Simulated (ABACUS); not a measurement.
# SiC (Moissanite 3C) (F-43m) in ABACUS: notebook, part 3 of 3

ABACUS 3.10.1. The steps go on from the part before.

## 7. The runs side by side

| task | level | potentials or basis | cell | k mesh | cutoff (eV) | SCF threshold on the density | eigensolver | max steps of the relaxation | force threshold | optimiser | gap on the mesh (eV) | pressure (GPa) | relaxed volume (Å³/atom) |
| --- | --- | --- | --- | --- | --- | --- | --- | --- | --- | --- | --- | --- | --- |
| single point | SCAN | SG15 ONCV 1.2 PBE, DZP LCAO (the cutoffs set its grid) | as given | 7 × 7 × 7 | 1361 | 1e-07 | genelpa | - | - | - | 1.94 | 5.7 | - |
| relaxation of cell and atoms | SCAN | SG15 ONCV 1.2 PBE, DZP LCAO (the cutoffs set its grid) | relaxed | 7 × 7 × 7 | 1361 | 1e-07 | genelpa | 60 | 0.02 eV/Å | cg | - | 0.0 | 10.62 |
| single point | TPSS | SG15 ONCV 1.2 PBE, plane waves | as given | 6 × 6 × 6 | 1293 | 1e-08 | dav | - | - | - | 1.47 | 2.2 | - |
| relaxation of cell and atoms | TPSS | SG15 ONCV 1.2 PBE, plane waves | relaxed | 6 × 6 × 6 | 1293 | 1e-08 | dav | - | 0.03 eV/Å | ASE LBFGS | 1.48 | 0.0 | 10.45 |
| single point | revPBE | SPMS ONCV 1.0 PBE, plane waves | as given | 8 × 8 × 8 | 1116 | 1e-08 | dav | - | - | - | 1.40 | 3.9 | - |

Alike in all rows: no spin polarisation; smearing fermi-dirac 0.05 eV.

Caveats: the potentials were made for another functional, which shifts forces and pressure; the atomic orbitals were generated for these runs and aren't a published set (some runs); the basis of atomic orbitals isn't converged, which shifts pressures, moduli and gaps (some runs); an odd mesh through Γ misses points on the zone boundary, where band edges often lie (some runs).

Total energies depend on the potentials used, so only differences within one code and one set of settings carry meaning.

## 8. Comparison with measurements

Step 2. The gap isn't set beside the deposited one, since this odd mesh misses points on the zone boundary.

Step 4. Against the measured gap of SiC, 2.4 eV (indirect; quoted in “Insight into the structural, elastic and electronic properties of a new orthorhombic 6O-SiC polytype”, 2020, pmc:7200658), the calculated 1.47 eV is off by -0.93 eV. The value is that of TPSS on a finite k mesh, which can miss the band edges, without temperature or zero-point motion.

Step 6. Measured gap of SiC: 2.4 eV (indirect; quoted in “Insight into the structural, elastic and electronic properties of a new orthorhombic 6O-SiC polytype”, 2020, pmc:7200658). This calculation gives 1.40 eV (-1.00 eV). The value is that of revPBE on a finite k mesh, which can miss the band edges, without temperature or zero-point motion. Semilocal functionals fall short of measured gaps as a rule.
